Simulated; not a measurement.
NbRu under changes of volume

One of the cells (16.139 Å³/atom); the others are scaled copies at fixed shape and fractional positions:

```
Ru Nb
1.0
     3.18400    0.00000    0.00000
     0.00000    3.18400    0.00000
     0.00000    0.00000    3.18400
Ru Nb
1 1
Direct
  0.50000 0.50000 0.50000
  0.00000 0.00000 0.00000
```

```yaml
Program: an electronic-structure code
Functional: r2SCAN
Potentials_or_basis: all-electron LAPW, scalar-relativistic
Cutoff: 247 eV (chosen from the basis error)
Basis_error_allowed: 0.001 eV/atom
k_mesh: 8 × 8 × 8
Occupations: fermi-dirac, width 0.05 eV
Spin: no spin polarisation
```

| volume (Å³/atom) | energy over the lowest point (meV/atom) | pressure (GPa) |
| --- | --- | --- |
| 15.171 | 19.16 | 10.5 |
| 15.494 | 4.02 | 4.7 |
| 15.817 | 0.00 | -0.5 |
| 16.139 | 6.01 | -5.2 |
| 16.462 | 21.03 | -9.5 |
| 16.785 | ? | ? |
| 17.108 | 74.56 | -16.7 |

Problem. What does the run at 16.785 Å³/atom give?

Solution. Energy over the lowest point 44.15 meV/atom; pressure -13.3 GPa.

Worked out: A Birch-Murnaghan fit of order 3 (a polynomial in V^(-2/3)) to the other rows has its minimum at 15.78 Å³/atom with B0 = V·E''(V) = 246 GPa and B' = 4.2. It gives 44.15 meV/atom at 16.785 Å³/atom, against the run's 44.15, and -dE/dV = -13.3 GPa, against -13.3.

Energies are extrapolated to zero smearing.

Cost: 7 timed runs behind this (r2SCAN single point; inputs of 2 atoms) needed 37 to 40 s of wall time each (median 38 s), on one thread of Intel Xeon at 2.5 GHz (Skylake/Cascade Lake). Launch command: `dft run input.yaml --threads 1 --pin off --max-ram 3072MiB --backend cpu --events-out ev --progress --plain --runs-dir out`. The hosts were shared, and the program was a development build.
